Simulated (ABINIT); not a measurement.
The system is InP.

```
In P
1.0
     4.16811    0.00000    0.00000
    -2.08406    3.60969    0.00000
     0.00000    0.00000    6.83999
In P
2 2
Direct
  0.33333 0.66667 0.00020
  0.66667 0.33333 0.50020
  0.33333 0.66667 0.37480
  0.66667 0.33333 0.87480
```

Measurements of this composition are mostly on another form, of space group No. 216.

Base run:

| Item | Value |
| --- | --- |
| Program | ABINIT 10.8.3 (patched build) |
| Functional | r2SCAN |
| Potentials or basis | JTH PAW PBE v2.0 |
| Cutoff | 707 eV |
| k mesh | 7 × 7 × 4 |
| Occupations | fermi-dirac, width 0.05 eV |
| Spin | no spin polarisation |

Its results: band gap on the k mesh 1.08 eV, direct; pressure -0.2 GPa.

After a change of settings the same cell gave: band gap on the k mesh 0.54 eV, direct; pressure -1.2 GPa. Which change was it?
A. functional from r2SCAN to PBEsol
B. functional from r2SCAN to LDA
C. functional from r2SCAN to SCAN
D. functional from r2SCAN to revPBE

A.

r2SCAN gives the wider gap, since meta-GGAs in the generalised Kohn-Sham scheme recover part of the derivative discontinuity.

Caveats: the PAW data sets were made with another functional, which shifts forces and pressure a little; spin-orbit coupling is left out, which moves the levels of the heavy elements.

Runs at the PBE level aren't shown here.

Time and hardware: 10 timed runs behind this (inputs of 4 atoms) took 91 s to 4.3 min of wall time each (median 99 s), on one thread of Arm Neoverse V1. Of these: LDA single point, 91 s; revPBE single point, 94 s; PBEsol single point, 1.7 min; SCAN single point, 4.2 min; r2SCAN single point, 4.3 min. This isn't a like-for-like benchmark. The hosts were shared with other jobs, which can slow a run.
